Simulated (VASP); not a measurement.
# GeSe (Fm-3m) in VASP: a series of runs

Runs on GeSe. Level: LDA. Tasks: single point.

All numbers are computed with VASP 6.6.1; they aren't measurements. Logs are shortened: lines on timing, memory, paths and dates and some standing lists are left out, and cuts for length are marked.

### 1 The crystal as given

Symmetry: Fm-3m, No. 225, cubic system. Conventional cell: a = 5.517 Å, b = 5.517 Å, c = 5.517 Å, α = 90.00°, β = 90.00°, γ = 90.00°. Ge (site symmetry m-3m) is surrounded by 6 Se at 2.76 Å. Around Se (site symmetry m-3m) lie 6 Ge at 2.76 Å.

Measurements of this composition are mostly on another form, of space group No. 62.

### 2 Single point, LDA

The input, INCAR:

```
PREC = Accurate
ENCUT = 520
EDIFF = 1E-7
ISMEAR = 0
SIGMA = 0.03
LREAL = F
LASPH = T
NELM = 100
ALGO = Normal
ISIF = 2
LWAVE = F
LCHARG = F
NBANDS = 17
```

The input, KPOINTS:

```
Automatic mesh
0
Gamma
  10 10 10
```

The input, POSCAR:

```
GeSe
1.0
    0.0000000000      2.7583078106      2.7583078106
    2.7583078106      0.0000000000      2.7583078106
    2.7583078106      2.7583078106      0.0000000000
Ge Se
1 1
Direct
    0.0000000000      0.0000000000      0.0000000000
    0.5000000000      0.5000000000      0.5000000000
```

Potentials or basis: VASP PAW LDA potentials, release 64 (Ge_d, Se).

Command:

```sh
$ cat potpaw_LDA.64/Ge_d/POTCAR potpaw_LDA.64/Se/POTCAR > POTCAR
$ mpirun -np 1 vasp_std > vasp.out
```

OUTCAR:

```text
PREC = Accurate
   ENCUT = 520
   EDIFF = 1E-7
   ISMEAR = 0
   LREAL = F
   LASPH = T
   NELM = 100
   ISIF = 2

 ion  position               nearest neighbor table
   1  0.000  0.000  0.000-   2 2.76   2 2.76   2 2.76   2 2.76   2 2.76   2 2.76
   2  0.500  0.500  0.500-   1 2.76   1 2.76   1 2.76   1 2.76   1 2.76   1 2.76

  LATTYP: Found a face centered cubic cell.
 ALAT       =     5.5166156212

  Lattice vectors:

 A1 = (   0.0000000000,   2.7583078106,   2.7583078106)
 A2 = (   2.7583078106,   0.0000000000,   2.7583078106)
 A3 = (   2.7583078106,   2.7583078106,   0.0000000000)

Analysis of symmetry for initial positions (statically):
=====================================================================
 Subroutine PRICEL returns:
 Original cell was already a primitive cell.

 Routine SETGRP: Setting up the symmetry group for a
 face centered cubic supercell.

 Subroutine GETGRP returns: Found 48 space group operations
 (whereof 48 operations were pure point group operations)
 out of a pool of 48 trial point group operations.

The static configuration has the point symmetry O_h .

Analysis of symmetry for dynamics (positions and initial velocities):
=====================================================================
 Subroutine PRICEL returns:
 Original cell was already a primitive cell.

 Routine SETGRP: Setting up the symmetry group for a
 face centered cubic supercell.

 Subroutine GETGRP returns: Found 48 space group operations
 (whereof 48 operations were pure point group operations)
 out of a pool of 48 trial point group operations.

The dynamic configuration has the point symmetry O_h .

 Subroutine INISYM returns: Found 48 space group operations
 (whereof 48 operations are pure point group operations),
 and found     1 'primitive' translations

----------------------------------------------------------------------------------------

                                     Primitive cell

  volume of cell :      41.9719

  direct lattice vectors                    reciprocal lattice vectors
     0.000000000  2.758307811  2.758307811    -0.181270559  0.181270559  0.181270559
     2.758307811  0.000000000  2.758307811     0.181270559 -0.181270559  0.181270559
     2.758307811  2.758307811  0.000000000     0.181270559  0.181270559 -0.181270559

  length of vectors
     3.900836315  3.900836315  3.900836315     0.313969819  0.313969819  0.313969819

  position of ions in fractional coordinates (direct lattice)
     0.000000000  0.000000000  0.000000000
     0.500000000  0.500000000  0.500000000

  ion indices of the primitive-cell ions
   primitive index   ion index
                 1           1
                 2           2

----------------------------------------------------------------------------------------

 KPOINTS: Automatic mesh

Automatic generation of k-mesh.
 Grid dimensions read from file:
 generate k-points for:   10   10   10

 Generating k-lattice:

  Cartesian coordinates                     Fractional coordinates (reciprocal lattice)
    -0.018127056  0.018127056  0.018127056     0.100000000  0.000000000  0.000000000
     0.018127056 -0.018127056  0.018127056     0.000000000  0.100000000  0.000000000
     0.018127056  0.018127056 -0.018127056     0.000000000  0.000000000  0.100000000

  Length of vectors
     0.031396982  0.031396982  0.031396982

  Shift w.r.t. Gamma in fractional coordinates (k-lattice)
     0.000000000  0.000000000  0.000000000

 Subroutine IBZKPT returns following result:
 ===========================================

 Found     47 irreducible k-points:

 Following reciprocal coordinates:
            Coordinates               Weight
  0.000000  0.000000  0.000000      1.000000
  0.100000  0.000000  0.000000      8.000000
  0.200000  0.000000  0.000000      8.000000
  0.300000  0.000000  0.000000      8.000000
  0.400000  0.000000  0.000000      8.000000
  0.500000  0.000000  0.000000      4.000000
[... 16 lines left out ...]
  0.300000  0.300000  0.000000      6.000000
  0.400000  0.300000  0.000000     24.000000
 [... further k-points ...]
   k-points           NKPTS =     47   k-points in BZ     NKDIM =     47   number of bands    NBANDS=     17
   number of dos      NEDOS =    301   number of ions     NIONS =      2
   total plane-waves  NPLWV =  27000
   dimension x,y,z NGX =    30 NGY =   30 NGZ =   30
   dimension x,y,z NGXF=    60 NGYF=   60 NGZF=   60
   ions per type =               1   1
   NGX,Y,Z   is equivalent  to a cutoff of  12.79, 12.79, 12.79 a.u.
   NGXF,Y,Z  is equivalent  to a cutoff of  25.57, 25.57, 25.57 a.u.
 SYSTEM =  unknown system
   PREC   = accura    normal or accurate (medium, high low for compatibility)
   ISTART =      0    job   : 0-new  1-cont  2-samecut
   ICHARG =      2    charge: 1-file 2-atom 10-const
   ISPIN  =      1    spin polarized calculation?
   LNONCOLLINEAR =      F non collinear calculations
   LSORBIT =      F    spin-orbit coupling
   LASPH  =      T    aspherical Exc in radial PAW
   ENCUT  =  520.0 eV  38.22 Ry    6.18 a.u.   7.25  7.25  7.25*2*pi/ulx,y,z
   NELM   =    100;   NELMIN=  2; NELMDL= -5     # of ELM steps
   EDIFF  = 0.1E-06   stopping-criterion for ELM
[... 8 lines left out ...]
   TEBEG  =    0.0;   TEEND  =   0.0 temperature during run
   PSTRESS=    0.0 pullay stress
   NELECT =      20.0000    total number of electrons
   NUPDOWN=      -1.0000    fix difference up-down
   EMIN   =  10.00;   EMAX   =-10.00  energy-range for DOS
   EFERMI =   0.00;   METHOD = LEGACY
   ISMEAR =     0;   SIGMA  =   0.03  broadening in eV -4-tet -1-fermi 0-gaus
   EFERMI_NEDOS =   21; number of points for ismear=-14 and -15
   IALGO  =     38    algorithm
   IMIX   =      4    mixing-type and parameters
     AMIX     =   0.40;   BMIX     =  1.00
     AMIX_MAG =   1.60;   BMIX_MAG =  1.00
  volume/ion in A,a.u.               =      20.99       141.62
  Fermi-wavevector in a.u.,A,eV,Ry     =   1.278690  2.416375 22.246197  1.635049
  Thomas-Fermi vector in A             =   2.411219
   LORBIT       =      0    0 simple, 1 ext, 2 COOP (PROOUT), +10 PAW based schemes
   GGA     = CA    functional components
   LHFCALC =     F    Hartree Fock is set to
   AEXX    =    0.0000 exact exchange contribution
   IVDW    =     0    specifies the selected vdW correction
   LEPSILON=     F    determine dielectric tensor
   LRPA    =     F    only Hartree local field effects (RPA)
 non-spin polarized calculation
 Gauss-broadening in eV      SIGMA  =   0.03
  energy-cutoff  :      520.00
  volume of cell :       41.97
 maximum number of plane-waves:      1158
 NGX is ok and might be reduce to    30
   NGX = 15   NGY = 15   NGZ = 15

 number of electron      19.9999986 magnetization

 Free energy of the ion-electron system (eV)
  ---------------------------------------------------
  ext. energy  EPLUGINS =         0.00000000
  ---------------------------------------------------
  free energy    TOTEN  =        -9.82216606 eV

  energy without entropy =       -9.82216606  energy(sigma->0) =       -9.82216606

 E-fermi :   5.9017     XC(G=0): -10.6761

 val. band max:        5.6739945869   @ k =   0.5000   0.0000   0.0000
 cond. band min:       6.0260219159   @ k =   0.5000   0.0000   0.0000
 fundamental gap:      0.3520273291
 Fermi energy:         5.9017174363

 k-point     1 :       0.0000    0.0000    0.0000
  band No.  band energies     occupation
      1     -19.4902      2.00000
      2     -19.4902      2.00000
      3     -19.4845      2.00000
      4     -19.4845      2.00000
      5     -19.4845      2.00000
      6      -9.6317      2.00000
[... 9 lines left out ...]
     16      11.6250      0.00000
     17      14.1938      0.00000

 k-point     2 :       0.1000    0.0000    0.0000
  band No.  band energies     occupation
      1     -19.4905      2.00000
      2     -19.4905      2.00000
      3     -19.4844      2.00000
      4     -19.4840      2.00000
      5     -19.4840      2.00000
      6      -9.5242      2.00000
[... 9 lines left out ...]
     16      11.9111      0.00000
     17      15.0440      0.00000

 k-point     3 :       0.2000    0.0000    0.0000
  band No.  band energies     occupation
      1     -19.4913      2.00000
      2     -19.4913      2.00000
      3     -19.4841      2.00000
      4     -19.4827      2.00000
      5     -19.4827      2.00000
      6      -9.2130      2.00000
[... 9 lines left out ...]
     16      12.7030      0.00000
     17      16.9233      0.00000

 k-point     4 :       0.3000    0.0000    0.0000
  band No.  band energies     occupation
      1     -19.4924      2.00000
      2     -19.4924      2.00000
      3     -19.4837      2.00000
      4     -19.4808      2.00000
      5     -19.4808      2.00000
      6      -8.7426      2.00000
[... 9 lines left out ...]
     16      13.9471      0.00000
     17      18.8362      0.00000

 k-point     5 :       0.4000    0.0000    0.0000
  band No.  band energies     occupation
      1     -19.4934      2.00000
      2     -19.4934      2.00000
      3     -19.4835      2.00000
      4     -19.4793      2.00000
      5     -19.4793      2.00000
      6      -8.2369      2.00000
[... 9 lines left out ...]
     16      15.5873      0.00000
     17      18.0248      0.00000

 k-point     6 :       0.5000    0.0000    0.0000
  band No.  band energies     occupation
      1     -19.4938      2.00000
      2     -19.4938      2.00000
      3     -19.4834      2.00000
      4     -19.4787      2.00000
      5     -19.4787      2.00000
      6      -7.9873      2.00000
[... 9 lines left out ...]
     16      17.2986      0.00000
     17      17.2987      0.00000
[... 281 lines left out ...]
 k-point    21 :      -0.3000    0.2000    0.0000
  band No.  band energies     occupation
      1     -19.4943      2.00000
      2     -19.4927      2.00000
      3     -19.4823      2.00000
      4     -19.4800      2.00000
      5     -19.4797      2.00000
      6      -8.1334      2.00000
[... 9 lines left out ...]
     16      15.8516      0.00000
     17      17.6673      0.00000

 k-point    22 :      -0.2000    0.2000    0.0000
  band No.  band energies     occupation
      1     -19.4927      2.00000
      2     -19.4925      2.00000
      3     -19.4833      2.00000
      4     -19.4813      2.00000
      5     -19.4802      2.00000
      6      -8.5926      2.00000
[... 9 lines left out ...]
     16      15.9414      0.00000
     17      16.5287      0.00000

 k-point    23 :       0.3000    0.3000    0.0000
  band No.  band energies     occupation
      1     -19.4984      2.00000
      2     -19.4877      2.00000
      3     -19.4867      2.00000
      4     -19.4787      2.00000
      5     -19.4787      2.00000
      6      -8.4814      2.00000
[... 9 lines left out ...]
     16      16.7560      0.00000
     17      16.8299      0.00000

 k-point    24 :       0.4000    0.3000    0.0000
  band No.  band energies     occupation
      1     -19.5000      2.00000
      2     -19.4877      2.00000
      3     -19.4866      2.00000
      4     -19.4778      2.00000
      5     -19.4775      2.00000
      6      -8.1219      2.00000
[... 9 lines left out ...]
     16      17.5419      0.00000
     17      18.2227      0.00000

 [... further k-points ...]

------------------------ aborting loop because EDIFF is reached ----------------------------------------

  FORCE on cell =-STRESS in cart. coord.  units (eV):
  Direction    XX          YY          ZZ          XY          YZ          ZX
  --------------------------------------------------------------------------------------
  -------------------------------------------------------------------------------------
  Total        0.0315796      0.0315796      0.0315796      0.0000000      0.0000000      0.0000000
  in kB        1.2054759      1.2054759      1.2054759      0.0000000      0.0000000      0.0000000
  external PRESSURE =       1.2054759 kB  Pullay stress =       0.0000000 kB

 VOLUME and BASIS-vectors are now :
 -----------------------------------------------------------------------------
  energy-cutoff  :      520.00
  volume of cell :       41.97
      direct lattice vectors                 reciprocal lattice vectors
     0.000000000  2.758307811  2.758307811    -0.181270559  0.181270559  0.181270559
     2.758307811  0.000000000  2.758307811     0.181270559 -0.181270559  0.181270559
     2.758307811  2.758307811  0.000000000     0.181270559  0.181270559 -0.181270559

 POSITION                                       TOTAL-FORCE (eV/Angst)
 -----------------------------------------------------------------------------------
      0.00000      0.00000      0.00000         0.000000      0.000000     -0.000000
      2.75831      2.75831      2.75831        -0.000000     -0.000000      0.000000
 -----------------------------------------------------------------------------------
    total drift:                               -0.000000      0.000000      0.000000

  FREE ENERGIE OF THE ION-ELECTRON SYSTEM (eV)
  ---------------------------------------------------
  free  energy   TOTEN  =        -9.8221660552 eV

  energy  without entropy=       -9.8221660552  energy(sigma->0) =       -9.82216606
```

It took 18 s on 1 thread of AMD EPYC 9R45 (Zen 5), shared host; peak memory 0.13 GiB.

Results:

```
Free energy            : -9.8222 eV
Pressure               : 0.1 GPa
Band gap on the k mesh : 0.35 eV, direct
```

Levels at points of the mesh, in eV from the valence-band top:
```tsv
k point	band 8	band 9	band 10	band 11	band 12	band 13
(0.00, 0.00, 0.00)	-2.39	-2.39	-2.39	4.25	4.25	4.25
(0.50, 0.00, 0.00)	-2.14	-2.14	0.00	0.35	0.58	0.58
(0.50, 0.50, 0.00)	-6.77	-4.39	-4.39	2.60	5.94	5.94
```

### 3 Single point, LDA

This run uses another cell than the first one, of 22.15 Å³/atom, 1.056 times its volume.

The input, INCAR:

```
PREC     = Accurate       # precision mode
ENCUT    = 520            # plane-wave cutoff, eV
EDIFF    = 1E-7           # SCF threshold, eV
ISMEAR   = 0              # smearing method
SIGMA    = 0.1            # smearing width, eV
LREAL    = F              # projectors in reciprocal space
LASPH    = T              # aspherical terms in the spheres
NELM     = 100            # most SCF steps
ALGO     = Normal         # electronic algorithm
ISIF     = 2              # what is computed and relaxed
LWAVE    = F              # write WAVECAR
LCHARG   = F              # write CHGCAR
GGA      = CA             # functional
NBANDS   = 17             # bands
```

The input, KPOINTS:

```
Automatic mesh
0
Gamma
  6 6 6
```

The input, POSCAR:

```
GeSe
1.0
    0.0000000000      2.8084536552      2.8084536552
    2.8084536552      0.0000000000      2.8084536552
    2.8084536552      2.8084536552      0.0000000000
Ge Se
1 1
Direct
    0.0000000000      0.0000000000      0.0000000000
    0.5000000000      0.5000000000      0.5000000000
```

Potentials or basis: VASP PAW LDA potentials, release 64 (Ge_d, Se).

Command:

```sh
$ cat potpaw_LDA.64/Ge_d/POTCAR potpaw_LDA.64/Se/POTCAR > POTCAR
$ mpirun -np 1 vasp_std > vasp.out
```

It took 7.7 s on 1 thread of AMD EPYC 9R45 (Zen 5), shared host; peak memory 0.11 GiB.

It converged, with:

```yaml
Free_energy: -9.8056 eV
Pressure: -3.5 GPa
Band_gap_on_the_k_mesh: 0.17 eV, direct
```

Levels at points of the mesh, in eV from the valence-band top:
```tsv
k point	band 6	band 7	band 8	band 9	band 10	band 11	band 12	band 13	band 14	band 15
(0.00, 0.00, 0.00)	-14.87	-5.53	-2.25	-2.25	-2.25	4.06	4.06	4.06	6.04	6.04
(0.50, 0.00, 0.00)	-13.39	-9.51	-2.00	-2.00	0.00	0.17	0.64	0.64	9.36	10.81
(0.50, 0.50, 0.00)	-13.07	-7.36	-6.35	-4.11	-4.11	2.82	5.60	5.60	6.90	11.00
```

A k mesh can miss the band edges.
